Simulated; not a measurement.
Computed with DFT PBE, scalar-relativistic, plane waves, PAW. Settings: cutoff 420 eV, Γ-centred meshes spaced at most about 0.3 Å⁻¹, and about 0.25 Å⁻¹ or finer for metals (2π included), Gaussian smearing. No spin polarisation.

Each guess is relaxed in cell and atoms at zero pressure, on a coarse mesh first where it starts far from rest and then on a converged one. The steps can't lower the symmetry of the start, but it can rise. Energies are static (0 K, no zero-point motion).

This guess for LuH₂ isn't its lowest structure:

Space group P6_3/mmc (No. 194). a = 2.664 Å, b = 2.664 Å, c = 10.363 Å, α = 90.00°, β = 90.00°, γ = 120.00°
```json
{"atom": "Lu", "site": "2c", "symmetry": "-6m2", "x": "0.3333", "y": "0.6667", "z": "0.2500"}
{"atom": "H", "site": "4f", "symmetry": "3m.", "x": "0.3333", "y": "0.6667", "z": "0.6275"}
```

Task: Where does the relaxation end?

Result: P6_3/mmc at 10.6 Å³/atom → P6_3/mmc at 10.7 Å³/atom. Conventional cell: a = 3.463 Å, c = 6.196 Å. Lu is surrounded by 8 H at 2.13–2.22 Å; around H lie 1 H at 1.93 Å, 4 Lu at 2.13–2.22 Å and 3 H at 2.31 Å.

```cif
data_structure
_symmetry_space_group_name_H-M 'P 1'
_symmetry_Int_Tables_number 1
_cell_length_a 3.4627
_cell_length_b 3.4627
_cell_length_c 6.1958
_cell_angle_alpha 90.000
_cell_angle_beta 90.000
_cell_angle_gamma 120.000
_cell_volume 64.34
loop_
_atom_site_label
_atom_site_type_symbol
_atom_site_fract_x
_atom_site_fract_y
_atom_site_fract_z
_atom_site_occupancy
Lu1 Lu 0.33333 0.66667 0.25000 1
Lu2 Lu 0.66667 0.33333 0.75000 1
H1 H 0.33333 0.66667 0.59405 1
H2 H 0.66667 0.33333 0.09405 1
H3 H 0.33333 0.66667 0.90595 1
H4 H 0.66667 0.33333 0.40595 1
```

Task: Compare it with the lowest LuH₂ structure at this level.

Result: It lies 212 meV/atom above the lowest of the 5 forms computed, a structure that the Crystallography Open Database (COD) lists, of the fluorite type. Space group Fm-3m (No. 225), cubic, a = 5.020 Å. Lu has 8 H at 2.17 Å; H has 4 Lu at 2.17 Å and 6 H at 2.51 Å. That form has 10.5 Å³/atom and no gap on its mesh, nor has the guess's end. Counting H atoms around Lu (those within 1.25 times the shortest such distance or 1.15 times the sum of covalent radii), the guess's end and the lowest form both have Lu 8. Shaken at random and relaxed again, the guess's end came back.

With hydrogen, zero-point motion can shift such differences by 10 meV/atom or more. Some structure types and database cells were kept out of the candidates from the start, so a known form may be missing.
